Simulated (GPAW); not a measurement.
Write an ASE script for GPAW 26.7.0 that does the following.

| Property | Result |
| --- | --- |
| Task | relaxation of the atoms |
| Functional | LDA |
| Potentials or basis | PAW data sets generated in the run's folder for this functional |
| Cutoff | 600 eV |
| Basis | pw |
| k mesh | 10 × 10 × 6 |
| Occupations | fermi-dirac, width 0.05 eV |
| Spin | no spin polarisation |
| Maxiter | 150 |
| Optimizer | BFGSLineSearch |
| Fmax | 0.02 eV/Å |
| Max steps | 60 |

The structure of Cu lies in Cu.xyz:

```xyz
2
Lattice="-1.5174913400 1.3756329300 1.4026501800 1.4751075000 -1.4270945600 1.4121680500 2.9027529500 2.7128816000 -0.0983950600" Properties=species:S:1:pos:R:3 pbc="T T T"
Cu    -0.0358635426     -0.0532133210      2.8098156847
Cu     1.4236642576      1.3324616760      1.3632141303
```

This isn't the form of Cu at room conditions, which is fcc.

The cell isn't the ideal one: cell sheared at random, sigma 0.03, atoms nudged by 0.01 Å.

One way to write it, as run:

run.py

```python
from ase.io import read, write
from ase.optimize import BFGSLineSearch
from gpaw import GPAW, PW, setup_paths

setup_paths.insert(0, '.')

atoms = read('Cu.xyz')

calc = GPAW(mode=PW(600),
            xc='LDA',
            kpts={'size': (10, 10, 6), 'gamma': True},
            occupations={'name': 'fermi-dirac', 'width': 0.05},
            nbands=23,
            convergence={'density': 1e-05, 'energy': 1e-05},
            maxiter=150,
            txt='gpaw.txt')
atoms.calc = calc
opt = BFGSLineSearch(atoms, trajectory='relax.traj', logfile='-')
done = opt.run(fmax=0.02, steps=60)
calc.write('gs.gpw')
write('result.traj', atoms)
print('Converged:', done)
print('Cell:', atoms.cell.cellpar().round(4))
print('Volume:', round(atoms.get_volume(), 4))
print(atoms.get_scaled_positions().round(5))
```

Potentials or basis: PAW data sets generated in the run's folder for this functional, pw.

Launch:

```sh
$ gpaw-setup -f LDA Cu
$ OMP_NUM_THREADS=1 python run.py
```

It gave:

```yaml
Energy_gained_by_relaxing: 0.1 meV/atom
Ionic_steps: 3
Band_gap_on_the_k_mesh: none (metal or under the smearing width)
```

Caveat: the real-space grid changes only in steps as the cell moves.

It took 3.7 min on 1 thread of Arm Neoverse V1, on a shared host, peak memory 0.25 GiB.
